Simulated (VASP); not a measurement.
Input of a VASP 6.6.1 run:

Contents of INCAR:

```
PREC = Accurate ; ENCUT = 520
EDIFF = 1E-7 ; ISMEAR = 0
SIGMA = 0.1 ; LREAL = F
LASPH = T ; NELM = 120
ALGO = Normal ; ISIF = 3
LWAVE = F ; LCHARG = F
GGA = PE ; IBRION = 2
NSW = 60 ; EDIFFG = -0.005
POTIM = 0.3
```

KPOINTS

```
Automatic mesh
0
Gamma
  7 7 7
```

The input POSCAR:

```
GeSe2                                   
1.0
   -3.0226827914      3.0226830456      4.8376488834
    3.0226827914     -3.0226830456      4.8376488834
    3.0226830456      3.0226827914     -4.8376488834
  Ge              Se            
     2     4
Direct
     0.5000000000000000    0.5000000000000000    0.0000000000000000
     0.2500000000000000    0.7500000000000000    0.5000000000000000
     0.3745514101610414    0.8602056607049813    0.9851477348947483
     0.1397943392950190    0.1249420741897601    0.5143457494560604
     0.8750579258102399    0.3894036752663002    0.0148522651052517
     0.6105963247336996    0.6254485898389587    0.4856542505439397
```

Potentials or basis: VASP PAW PBE potentials, release 64 (Ge_d, Se).

Run with:

```sh
$ cat potpaw_PBE.64/Ge_d/POTCAR potpaw_PBE.64/Se/POTCAR > POTCAR
$ mpirun -np 1 vasp_std > vasp.out
```

(1) Estimate the relaxed volume.

(2) Predict the space group after relaxing (to 0.05 Å).

(3) What does it give for the relaxed cell?

(4) Estimate the band gap on the k mesh.

Results:

(1) 29.62 Å³/atom.

(2) I-42d (No. 122).

(3) a = 6.465 Å, b = 6.465 Å, c = 6.465 Å, α = 124.12°, β = 124.12°, γ = 83.00°.

(4) 1.63 eV, indirect (least direct gap 1.67 eV).

Caveat: an odd mesh through Γ misses points on the zone boundary, where band edges often lie.

Time and hardware: the PBE cell relaxation behind this (6 atoms in its input) needed 16 min of wall time on one MPI rank of Intel Xeon Platinum 8488C (Sapphire Rapids). The host was shared, so the time is rough.
